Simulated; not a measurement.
# InAs: moving As off its site

InAs, F-43m, a = 6.110 Å. The program: r2SCAN, PAW, 500 eV, Γ-centred 10×10×10 mesh on 2 atoms, Gaussian smearing 0.03 eV; no spin polarisation.

```xyz
2
Lattice="0.0000 3.0551 3.0551 3.0551 0.0000 3.0551 3.0551 3.0551 0.0000" Properties=species:S:1:pos:R:3 pbc="T T T"
In    0.0000    0.0000    0.0000
As    4.5826    4.5826    4.5826
```

Atom 2 (As) moves by x along the unit vector (0.577, 0.577, 0.577), with its periodic images; all else is held. y is the free energy of the cell over the start, F the force along the path summed over the moved atoms.

```
 x (Å) y (meV) F (eV/Å)
-0.100    32.67      0.62
-0.075    18.88      0.48
-0.050     8.63      0.34
 0.000     0.00      0.00
 0.025     2.36     -0.19
 0.075        ?         ?
 0.100    41.01     -0.87
```

Fit y = c2 x² + c3 x³ + c4 x⁴ to the energies of the other rows, give the force constant, and predict energy and force of the missing row.

Least squares on the rows shown. y = 3651.9 x² + 4170.8 x³ + 3202.9 x⁴. The force constant is 2 c2 = 7.30 eV/Å² (for all images moving together, not for a lone atom). With two atoms in a cubic cell this is the optical mode at Γ without the LO field: ω = 521.5 √(2 c2/μ) = 209 cm⁻¹ for μ = 45.34 u. The force −dy/dx at the missing row is -0.62 eV/Å (computed -0.62). At x = 0.075 the fit asked for gives 22.40 meV. The run gave 22.44 meV, so the fit is 0.04 meV too low, a small miss on the scale of the series. Note that the gap is closed there and open in the run one row up.

Cost: 7 runs of about 4.2 core-minutes in all, on Intel Xeon Processor @ 2.50GHz (Skylake/Cascade Lake) (shared hosts).